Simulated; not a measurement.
# NbB2: the effect of screening

NbB2:

```
Nb B
1.0
     3.08600    0.00000    0.00000
    -1.54300    2.67255    0.00000
     0.00000    0.00000    3.30600
Nb B
1 2
Direct
  0.00000 0.00000 0.00000
  0.66667 0.33333 0.50000
  0.33333 0.66667 0.50000
```

Alike in all runs:

* Program: an electronic-structure code
* Task: single point
* Functional: HSE06 form with a typed share of exact exchange
* Potentials or basis: built-in PAW
* Cutoff: 420 eV (not typed: the program's choice for these potentials)
* k mesh: 5 × 5 × 4
* Occupations: fermi-dirac, width 0.05 eV
* Spin: no spin polarisation
* Screening (1/Å): 0.6
* Share of exact exchange: 0.25

One run gave: pressure 1.7 GPa. Which screening did it use?
A. 0.4
B. 0.1
C. 0.6
D. 0.3
E. 0.2

A.

| screening | pressure (GPa) |
| --- | --- |
| 0.1 | 0.3 |
| 0.15 | 0.4 |
| 0.2 | 0.5 |
| 0.3 | 1.0 |
| 0.4 | 1.7 |
| 0.6 | 2.9 |

Caveats: all runs use coarse meshes; the PAW data sets come from PBE, with cores solved anew for the run's functional, which leaves a small shift of forces and pressure; the thresholds are loose for stress.

Cost: 6 timed runs behind this (inputs of 3 atoms) needed 6.3 to 7.1 s of wall time each (median 6.4 s), on 2 threads of Arm Neoverse V2. Launch command: `dft run input.yaml --threads 2 --pin off --max-ram 5632MiB --backend cpu --events-out ev --progress --plain --runs-dir out`. The hosts were shared, so the times are rough. The program was a development build.
